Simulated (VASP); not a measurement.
## YbS under changes of volume

One of the cells (23.327 Å³/atom); the others are scaled copies at fixed shape and fractional positions:

```xyz
2
Lattice="0.0000 2.8573 2.8573 2.8573 0.0000 2.8573 2.8573 2.8573 0.0000" Properties=species:S:1:pos:R:3 pbc="T T T"
Yb    2.8573    2.8573    2.8573
S     0.0000    0.0000    0.0000
```

| Property | Result |
| --- | --- |
| Program | VASP 6.6.1 |
| Functional | PBE |
| Potentials or basis | VASP PAW PBE potentials, release 64 (Yb, S) |
| Cutoff | 520 eV |
| k mesh | 8 × 8 × 8 |
| Occupations | fermi-dirac, width 0.05 eV |
| Spin | collinear spin, ferromagnetic start |
| Starting moments | [1.0, 0.0] μB |

| volume (Å³/atom) | energy over the lowest point (meV/atom) | pressure (GPa) |
| --- | --- | --- |
| 21.498 | 0.00 | 1.2 |
| 21.955 | 0.47 | -0.9 |
| 22.413 | ? | ? |
| 23.327 | 21.59 | -4.1 |
| 23.785 | 34.02 | -5.3 |
| 24.242 | 48.70 | -5.7 |

Q: What does the run at 22.413 Å³/atom give?

A: Energy over the lowest point 4.48 meV/atom; pressure -2.1 GPa.

Worked out: A Birch-Murnaghan fit of order 3 (a polynomial in V^(-2/3)) to the other rows has its minimum at 21.67 Å³/atom with B0 = V·E''(V) = 63 GPa and B' = 4.5. It gives 4.49 meV/atom at 22.413 Å³/atom, against the run's 4.48, and -dE/dV = -2.0 GPa, against -2.1.

Energies are extrapolated to zero smearing.

Caveats: without U or exact exchange the f levels are misplaced, which can close gaps and shift moments and volumes.

Cost: 6 timed runs behind this (PBE equation of state; inputs of 2 atoms) needed 1.9 to 3.6 min of wall time each (median 2.6 min), on one MPI rank of Intel Xeon Platinum 8488C (Sapphire Rapids). Launch command: `mpirun -np 1 vasp_std > vasp.out`. The hosts were shared with other jobs.
